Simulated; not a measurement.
**LaP**

```xyz
2
Lattice="0.0000 3.0125 3.0125 3.0125 0.0000 3.0125 3.0125 3.0125 0.0000" Properties=species:S:1:pos:R:3 pbc="T T T"
La    0.0000    0.0000    0.0000
P     3.0125    3.0125    3.0125
```

Atoms are numbered in the order listed.

Conventional cell: a = 6.025 Å, b = 6.025 Å, c = 6.025 Å, α = 90.00°, β = 90.00°, γ = 90.00°. La (atom 1) is surrounded by 6 P at 3.01 Å. Around P (atom 2) lie 6 La at 3.01 Å.

The cell is COD entry 1538844, as deposited and not checked against the literature; nothing was relaxed.

Spin–orbit coupling is left out, though it moves levels of the heavy atoms by tenths of an eV or more.

Levels of theory: DFT, PBE, all-electron LAPW, scalar-relativistic; DFT, PBE, PAW with the program's default frozen-core files, scalar-relativistic.

For LAPW: a Γ-centred 10×10×10 k mesh, Fermi–Dirac smearing of 0.03 eV, basis error target 1 meV/atom, no spin polarisation. PAW takes a cutoff of 420 eV at this cell. The runs share mesh, smearing and spin set-up. Values come from LAPW unless marked.

```json
{"Density of states at the Fermi level (0.2 eV bin)": "0.05 states/eV per cell", "Löwdin charges (with 0.03 e of the cell spilling out of the atomic basis, so their sizes and signs hang on that basis)": "La1 0.47, P2 -0.45 e", "Volume per atom": "27.34 Å³"}
```

Task: Give the computed value. Band gap.

Result: None at this level of theory (metallic, semimetallic, or a small gap that the functional closes).

Task: Predict this quantity. Pressure at this cell.

Result: 1.05 GPa.

Task: Predict this quantity. Bader charges (from the PAW run).

Result: La1 +1.62, P2 -1.62 e.

Of two timed runs behind this (inputs of 2 atoms), the shorter took 13 s of wall time and the longer 19 s, on one thread of Arm Neoverse V1. Launch command: `dft run input.yaml --threads 1 --pin off --max-ram 2048MiB --backend cpu --events-out ev --progress --plain --runs-dir out`. The hosts were shared, so the times are rough. The program was a development build.
